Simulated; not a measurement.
Input deck for the program, then the block of the output on the nuclei.

The cell is a computed structure from the Materials Project (it need not be an observed phase).

```yaml
crystal:
  lattice:
    - [5.437704, 0.0, 0.0]
    - [0.0, 5.95784, 0.0]
    - [0.0, 0.0, 6.338268]
  atoms:
    - { symbol: Zn, position: [0.883988, 0.549, 0.212424] }
    - { symbol: Zn, position: [0.116012, 0.049, 0.287576] }
    - { symbol: Zn, position: [0.383988, 0.951, 0.787576] }
    - { symbol: Zn, position: [0.616012, 0.451, 0.712424] }
    - { symbol: H, position: [0.334573, 0.400959, 0.279713] }
    - { symbol: H, position: [0.665427, 0.900959, 0.220287] }
    - { symbol: H, position: [0.834573, 0.099041, 0.720287] }
    - { symbol: H, position: [0.165427, 0.599041, 0.779713] }
    - { symbol: H, position: [0.816598, 0.775518, 0.897938] }
    - { symbol: H, position: [0.183402, 0.275518, 0.602062] }
    - { symbol: H, position: [0.316598, 0.724482, 0.102062] }
    - { symbol: H, position: [0.683402, 0.224482, 0.397938] }
    - { symbol: O, position: [0.183054, 0.365226, 0.198966] }
    - { symbol: O, position: [0.816946, 0.865226, 0.301034] }
    - { symbol: O, position: [0.683054, 0.134774, 0.801034] }
    - { symbol: O, position: [0.316946, 0.634774, 0.698966] }
    - { symbol: O, position: [0.852054, 0.6145, 0.896844] }
    - { symbol: O, position: [0.147946, 0.1145, 0.603156] }
    - { symbol: O, position: [0.352054, 0.8855, 0.103156] }
    - { symbol: O, position: [0.647946, 0.3855, 0.396844] }
kpoints:
  mp_grid: { grid: [4, 4, 4] }
scf:
  occupations: { method: fermi_dirac, width: 0.02 }
hamiltonian:
  xc: pbe
  pseudopotentials: { kind: paw }
output:
  forces: true
  stress: true
  populations: true
  efg:
    quadrupole_moments_barn: { Zn: 0.122, H: 0.00285783, O: -0.02558 }
    contact_densities: true
  write_density: true
  write_potential: true
  elf: true
  volumetric_format: npy
```

```sh
dft run input.yaml --threads 1 --pin off --max-ram 2560MiB --backend cpu --events-out ev --progress --plain --runs-dir out
```

Of the output, the block on the nuclei alone is shown; the set-up, the SCF iterations, energies, forces and stress are cut. One atom of each set with nearly equal values is shown.

```
--- PAW observables at the nuclei: V_zz in 10²¹ V/m², potentials from the cell's mean, atoms counted from 1 ---
  atom   1  Zn V_zz =    +7.834190   η = 0.1393   by run symmetry: allowed   C_q = +23.1104 MHz
            electrostatic potential = -3939.322116 V   contact ρ = 166589.413181 e/Å³
  atom   5  H  V_zz =    +3.261252   η = 0.0726   by run symmetry: allowed   C_q = +0.2254 MHz
            electrostatic potential = -36.667513 V   contact ρ = 2.849326 e/Å³
  atom   9  H  V_zz =    +3.965073   η = 0.0370   by run symmetry: allowed   C_q = +0.2740 MHz
            electrostatic potential = -36.412084 V   contact ρ = 3.025350 e/Å³
  atom  13  O  V_zz =    +9.532723   η = 0.9547   by run symmetry: allowed   C_q = -5.8962 MHz
            electrostatic potential = -618.456773 V   contact ρ = 2155.652768 e/Å³
  atom  17  O  V_zz =   +10.401165   η = 0.6606   by run symmetry: allowed   C_q = -6.4333 MHz
            electrostatic potential = -618.157878 V   contact ρ = 2156.195442 e/Å³
```

The run took 59 s of wall time (58 s of CPU time) and 0.53 GiB at its peak, on 1 thread of Arm Neoverse V1 (aarch64; 8 cores open to the job, memory cap 2.5 GiB, no GPU), a shared host with a load of 0.4 a core.
